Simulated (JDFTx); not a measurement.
A run of JDFTx 1.7.0 (patched build) is set up as follows.

VO2.in

```
lattice \
    4.7471337545     4.7471337545    -2.9345708167 \
   -2.8980783155     2.8980783155     0.0000000000 \
    0.0000000000     0.0000000000     9.0767873239
coords-type Lattice
ion V      0.0000000000     0.0000000000     0.0000000000 1
ion O      0.2616710000     0.2616710000     0.7989200000 1
ion O      0.7383290000     0.7383290000     0.2010800000 1

ion-species pseudo/V.upf
ion-species pseudo/O.upf
elec-cutoff 42 336
elec-ex-corr gga-PBEsol
kpoint-folding 10 10 6
elec-smearing Fermi 0.0018374661
elec-n-bands 20
spintype z-spin
initial-magnetic-moments V 2
elec-initial-magnetization 2 no
electronic-SCF nIterations 100 energyDiffThreshold 1e-09
electronic-minimize nIterations 30 energyDiffThreshold 1e-7
converge-empty-states yes
forces-output-coords Cartesian

dump-name run.$VAR
dump End Ecomponents EigStats BandEigs Kpoints Forces Stress
```

Potentials or basis: PseudoDojo-SR-PBEsol-0.4.1-standard with smoothed tails.

The run is started by

```console
$ jdftx -c 1 -i VO2.in -o VO2.out
```

Problem. What does it give for the largest force?

Solution. 0.855 eV/Å.

Problem. What does it give for the site moments?

Solution. V +1.11; O -0.06 μB.

Problem. What does it give for the pressure?

Solution. -13.5 GPa.

Problem. Predict the absolute moment.

Solution. 1.21 μB per cell.

Stress tensor (GPa, compression positive):
```
-14.43   0.00  -1.90
  0.00 -18.99   0.00
 -1.90   0.00  -6.93
```

Timing: a run of the PBEsol single point behind this (3 atoms in its input) took 20 min (wall time) on one thread of Intel Xeon Platinum 8488C (Sapphire Rapids). The host was shared with other jobs.
